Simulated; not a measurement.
## SiO₂ (P3_121), an elastic constant from a strain scan

Theory: DFT PBE, scalar-relativistic, plane waves, PAW. The runs took a 420 eV cutoff, a Γ-centred 6×6×4 mesh and Gaussian smearing (0.05 eV). No spin polarisation. Energies are free energies at this smearing, counted from the undisturbed cell; pressure is positive in compression.

The undisturbed cell (relaxed at this level):

```
CELL_PARAMETERS angstrom
5.02014 0.00000 0.00000
-2.51007 4.34757 0.00000
0.00000 0.00000 5.50896
ATOMIC_POSITIONS crystal
Si 0.47651 0.00000 0.33333
Si 0.00000 0.47651 0.66667
Si 0.52349 0.52349 0.00000
O 0.41446 0.25578 0.20544
O 0.74422 0.15869 0.53877
O 0.84131 0.58554 0.87211
O 0.25578 0.41446 0.79456
O 0.15869 0.74422 0.46123
O 0.58554 0.84131 0.12789
```

The cell is strained by ε times the Voigt pattern (0, 1, 0, 0, 0, 0) (xx, yy, zz, yz, xz, xy; engineering shear) with fractional coordinates fixed. The cell holds 9 atoms in V0 = 120.24 Å³. The stress column is τ = (1/V0) dE/dε, got from the stress tensor σ (compression positive) at each point as −det(1 + εP) σ : P(1 + εP)⁻¹, with P the pattern as a tensor.

```
      ε  ΔE (meV/atom)  τ (GPa)
-0.1000        151.893  -39.310
-0.0750         82.179  -27.792
-0.0500         35.177  -17.483
-0.0250          8.506   -8.265
 0.0000          0.000   -0.036
 0.0250          7.737    7.295
 0.0500         29.872   13.810
 0.0750         64.778   19.577
 0.0875         86.579   22.201
 0.1000              ?        ?
```

Q: Which combination of elastic constants does this scan measure, and how large is it?

A: For small ε, τ = τ0 + Kε with K = pᵀCp, which for this pattern is C22 in the Cartesian frame shown. The parabola through τ at ε = -0.0250, 0 and 0.0250 has slope K = 311 GPa at zero. The energies per cell, E = NΔE, of the same two points give K = 2[E(ε₊)/ε₊ − E(ε₋)/ε₋]/[(ε₊ − ε₋)V0] = 312 GPa, in agreement. These are clamped-ion values.

Q: Predict the withheld row at ε = 0.1000 from the harmonic law, and compare.

A: ΔE = V0(τ0 ε + Kε²/2)/N = 129.447 meV/atom and τ = 31.08 GPa. The calculation gives 111.003 meV/atom and 24.66 GPa: the energy lies 14 % below the harmonic value, as bonds soften when stretched.

Forces appear on the atoms along this scan, and letting them relax would lower the energy and soften the response.

Run times: 10 of the runs behind this (PBE single point; inputs of 9 atoms) needed 3.4 to 7.6 s of wall time each (median 3.8 s), on 2 threads of Intel Xeon 6975P-C (Granite Rapids) or Intel Xeon at 2.5 GHz (Skylake/Cascade Lake). Launch command: `dft run input.yaml --threads 2 --pin off --max-ram 5120MiB --backend cpu --events-out ev --progress --plain --runs-dir out`. The hosts were shared with other jobs. The program was a development build.
